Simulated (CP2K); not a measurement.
Settings test, CP2K on SnS

Simulated with CP2K 2026.2. This is a test of settings. The cell began as a measured structure and was relaxed with r2SCAN+rVV10 in plane waves (unnamed code). All runs are without spin polarisation.

The symmetry is Cmcm (No. 63, orthorhombic); conventional cell a = 4.061 Å, b = 11.579 Å, c = 4.065 Å, 23.89 Å³ an atom. Sn is surrounded by 5 S at 2.57–2.89 Å; S is surrounded by 5 Sn at 2.57–2.89 Å.

The base run uses PBE in the DZVP-MOLOPT-SR basis.

```
&GLOBAL
 PROJECT run
 RUN_TYPE ENERGY_FORCE
 PRINT_LEVEL LOW
&END GLOBAL
&FORCE_EVAL
 METHOD QS
 STRESS_TENSOR ANALYTICAL
 &DFT
  BASIS_SET_FILE_NAME BASIS_MOLOPT
  POTENTIAL_FILE_NAME GTH_POTENTIALS
  &QS
   EXTRAPOLATION USE_GUESS
  &END QS
  &MGRID
   CUTOFF 350
   REL_CUTOFF 50
  &END MGRID
  &XC
   &XC_FUNCTIONAL PBE
   &END XC_FUNCTIONAL
  &END XC
  &KPOINTS
   SCHEME MONKHORST-PACK 5 5 5
   SYMMETRY F
   FULL_GRID F
  &END KPOINTS
  &SCF
   ADDED_MOS 10
   EPS_SCF 1e-6
   MAX_SCF 80
   &DIAGONALIZATION
   &END DIAGONALIZATION
   &MIXING
    METHOD BROYDEN_MIXING
    ALPHA 0.3
   &END MIXING
   &SMEAR
    METHOD FERMI_DIRAC
    ELECTRONIC_TEMPERATURE [K] 232
   &END SMEAR
   &PRINT
    &ITERATION_INFO
    &END ITERATION_INFO
   &END PRINT
  &END SCF
  &PRINT
   &BAND_STRUCTURE
    FILE_NAME bands.bs
    ADDED_MOS 6
    &KPOINT_SET
     UNITS B_VECTOR
     SPECIAL_POINT 0.00000000 0.00000000 0.00000000
     NPOINTS 0
    &END KPOINT_SET
    &KPOINT_SET
     UNITS B_VECTOR
     SPECIAL_POINT -0.50000000 0.50000000 0.00000000
     NPOINTS 0
    &END KPOINT_SET
    &KPOINT_SET
     UNITS B_VECTOR
     SPECIAL_POINT -0.28074528 0.71925472 0.00000000
     NPOINTS 0
    &END KPOINT_SET
    &KPOINT_SET
     UNITS B_VECTOR
     SPECIAL_POINT 0.28074528 0.28074528 0.00000000
     NPOINTS 0
    &END KPOINT_SET
    &KPOINT_SET
     UNITS B_VECTOR
     SPECIAL_POINT 0.00000000 0.00000000 0.50000000
     NPOINTS 0
    &END KPOINT_SET
    &KPOINT_SET
     UNITS B_VECTOR
     SPECIAL_POINT 0.28074528 0.28074528 0.50000000
     NPOINTS 0
    &END KPOINT_SET
    &KPOINT_SET
     UNITS B_VECTOR
     SPECIAL_POINT -0.28074528 0.71925472 0.50000000
     NPOINTS 0
    &END KPOINT_SET
    &KPOINT_SET
     UNITS B_VECTOR
     SPECIAL_POINT -0.50000000 0.50000000 0.50000000
     NPOINTS 0
    &END KPOINT_SET
    &KPOINT_SET
     UNITS B_VECTOR
     SPECIAL_POINT 0.00000000 0.50000000 0.00000000
     NPOINTS 0
    &END KPOINT_SET
    &KPOINT_SET
     UNITS B_VECTOR
     SPECIAL_POINT 0.29166700 0.29296900 0.00000000
     NPOINTS 0
    &END KPOINT_SET
    &KPOINT_SET
     UNITS B_VECTOR
     SPECIAL_POINT -0.50000000 -0.50000000 0.33333333
     NPOINTS 0
    &END KPOINT_SET
   &END BAND_STRUCTURE
  &END PRINT
 &END DFT
 &SUBSYS
  &CELL
   A 6.13523743 0.00000000 0.00000000
   B -4.79145980 3.83184700 0.00000000
   C -0.00000000 -0.00000000 4.06470823
  &END CELL
  &COORD
   SCALED
   Sn 0.87474602 0.12525398 0.25000000
   Sn 0.12525398 0.87474602 0.75000000
   S 0.65244064 0.34755936 0.25000000
   S 0.34755936 0.65244064 0.75000000
  &END COORD
  &KIND Sn
   BASIS_SET DZVP-MOLOPT-SR-GTH
   POTENTIAL GTH-PBE
  &END KIND
  &KIND S
   BASIS_SET DZVP-MOLOPT-SR-GTH
   POTENTIAL GTH-PBE
  &END KIND
 &END SUBSYS
 &PRINT
  &STRESS_TENSOR
  &END STRESS_TENSOR
  &FORCES
  &END FORCES
 &END PRINT
&END FORCE_EVAL
```

Command: `cp2k.psmp -i run.inp`. It took 12 s on 2 threads of Arm Neoverse V2 (shared host), peak memory 0.3 GiB.

It converged with a gap of 0.14 eV and a pressure of 3.41 GPa (positive in compression). 

Each further run moved one setting: ALPHA (mixing weight); XC_FUNCTIONAL (functional, with the PBE potentials kept); CUTOFF (density grid cutoff in Ry); REL_CUTOFF (grid cutoff relative to the Gaussians, in Ry); ELECTRONIC_TEMPERATURE (smearing temperature in K). Changes are from the base run, which isn't itself converged in every setting; energies of another Hamiltonian, functional, basis or charge aren't compared, and those at a high electronic temperature are mostly its entropy term. CP2K's gap is over the listed points.

```tsv
setting	how it ended	gap change (eV)	energy change (meV/atom)	pressure change (GPa)	time (s)
ALPHA = 0.6	converged	0.00	0.0	0.00	9.8
XC_FUNCTIONAL = OLYP	converged	0.12	–	-0.19	13
CUTOFF = 280	converged	0.00	0.0	0.00	13
REL_CUTOFF = 80	converged	0.00	0.0	0.00	18
ELECTRONIC_TEMPERATURE = 1000	converged	0.00	-0.1	-0.01	12
ELECTRONIC_TEMPERATURE = 20000 (poor on purpose)	converged	0.11	-1956.5	10.09	9.9
```

ALPHA = 0.6 changes nothing that matters here. CUTOFF = 280 changes nothing that matters here. REL_CUTOFF = 80 changes nothing that matters here. ELECTRONIC_TEMPERATURE = 1000 changes nothing that matters here.

No spin-orbit coupling is included; it can move band edges with weight on the heavy atoms by tenths of an eV.
